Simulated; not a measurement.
# Field gradients of SnH₈N₂F₆ from run to run

Cell of run 1: a computed structure from the Materials Project (it need not be an observed phase), taken as it stands.

Space group P-3m1 (No. 164); a = 6.2864, c = 4.8407 Å, γ = 120.00°.

| site | Wyckoff | site symmetry | x | y | z |
| --- | --- | --- | --- | --- | --- |
| Sn | 1a | -3m. | 0.0000 | 0.0000 | 0.0000 |
| H2 | 2d | 3m. | 0.3333 | 0.6667 | 0.8468 |
| H4 | 6i | .m. | 0.5107 | 0.7553 | 0.5575 |
| N | 2d | 3m. | 0.3333 | 0.6667 | 0.6349 |
| F | 6i | .m. | 0.3050 | 0.1525 | 0.7673 |

One atom of each set is listed.

Relaxed positions (PBE, cell held):

Sn (0.0000, 0.0000, 0.0000)
H2 (0.3333, 0.6667, 0.8670)
H4 (0.5110, 0.7555, 0.5789)
N (0.3333, 0.6667, 0.6547)
F (0.3050, 0.1525, 0.7684)

All runs are DFT with the program (plane waves and PAW, scalar-relativistic unless spin–orbit coupling is named, Γ-centred meshes, Fermi–Dirac smearing where given) in this cell.

Run 1: PBE, atoms as given; 420 eV, 4×4×4 k-points, smearing 0.02 eV.
Run 2: PBE, atoms relaxed; 420 eV, 4×4×4 k-points, smearing 0.02 eV.
Run 3: r2SCAN, at the relaxed atoms; 500 eV, 4×4×4 k-points, smearing 0.02 eV.

```csv
run,Sn V_zz (η),N V_zz (η),F V_zz (η)
1,1.37 (0.00),0.79 (0.00),12.28 (0.02)
2,?,?,?
3,1.71 (0.00),0.59 (0.00),11.67 (0.03)
```

V_zz in 10²¹ V/m²; 3 of the 5 sets of like atoms are followed.

**Question.** Estimate the row of run 2.

**Answer.** Sn: 1.67 (0.00); N: 0.59 (0.00); F: 12.03 (0.03). It lies nearest to run 1, from whose tensors on these sites it differs by 0.35 at most (largest principal value of the difference, on F). Taken one at a time, the functional (r2SCAN with its higher cutoff) moves the tensors on these sites by up to 0.37 (largest principal value of the change, on F), the positions of the atoms (as given or relaxed) by 0.35 (F).

Without spin–orbit coupling (the program notes it for Sn) the gradients can shift by some per cent, and by up to a factor of two, as the program warns. With these PAW files V_zz is typically within 2 to 3 % of all-electron values, but misses above 10 % occur on Sn. In run 3 the atoms aren't at the calculated equilibrium (largest force 0.44 eV/Å).

Cost: 3 timed runs behind this (inputs of 17 atoms) took 10 to 41 s of wall time each, on one thread of Arm Neoverse V2. Launch command: `dft run input.yaml --threads 1 --pin off --max-ram 2560MiB --backend cpu --events-out ev --progress --plain --runs-dir out`. The hosts were shared, so the times are rough. The program was a development build.
